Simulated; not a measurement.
**Calculated ⁸⁷Sr nuclear quadrupole resonance for Sr₃V₂O₈**

Cell: a computed structure from the Materials Project (it need not be an observed phase).

Space group R-3m:H (No. 166); a = 5.6195, c = 20.1660 Å, γ = 120.00°.

| site | Wyckoff | site symmetry | x | y | z |
| --- | --- | --- | --- | --- | --- |
| Sr1 | 6c | 3m | 0.0000 | 0.0000 | 0.7982 |
| Sr3 | 3a | -3m | 0.0000 | 0.0000 | 0.0000 |
| V | 6c | 3m | 0.0000 | 0.0000 | 0.5939 |
| O6 | 18h | .m | 0.1664 | 0.8336 | 0.5651 |
| O11 | 6c | 3m | 0.0000 | 0.0000 | 0.3216 |

One atom of each set is listed; the run and its k-mesh use a cell of 13 atoms with edges of 7.46, 7.46, 7.46 Å.

Method: Kohn–Sham DFT, PBE, plane waves and PAW, scalar-relativistic, 420 eV cutoff, Γ-centred 5×5×5 k-points, Fermi–Dirac smearing 0.02 eV.

⁸⁷Sr: I = 9/2, Q = 305.0 mb (year-2017 value). Static lattice, zero field.

Sites with a gradient: Sr1 (2 atoms; 10 O at 2.42–2.87 Å); Sr3 (1 atom; 6 O at 2.61 Å).

Problem. The simulated spectrum has lines at 3.00, 3.62, 6.01, 7.23, 9.01, 10.8, 12.0, 14.5 MHz. Sort them into the sets that belong together, and say which site each set most likely comes from.

Solution. For I = 9/2 and η = 0 the lines are |C_Q|/24 times 1, 2, 3 and 4; η shifts the lowest up most. Sr1: 3.00, 6.01, 9.01, 12.0 MHz (|C_Q| = 72.1 MHz, η = 0.00). Sr3: 3.62, 7.23, 10.8, 14.5 MHz (|C_Q| = 86.8 MHz, η = 0.00).

The sites follow from the calculation. An axis of threefold or higher order runs through Sr1 and Sr3, so V_zz lies along it and η is zero. Like point charges on the first shell alone (each adding as 1/d³) would give the same order.

Without spin–orbit coupling (the program notes it for Sr) the gradients can shift by some per cent, and by up to a factor of two, as the program warns.

Time and hardware: the run behind this (13 atoms in its input) needed 18 s (wall time) on one thread of Arm Neoverse V2. The command was `dft run input.yaml --threads 1 --pin off --max-ram 2560MiB --backend cpu --events-out ev --progress --plain --runs-dir out`. The host was shared, and the program was a development build.
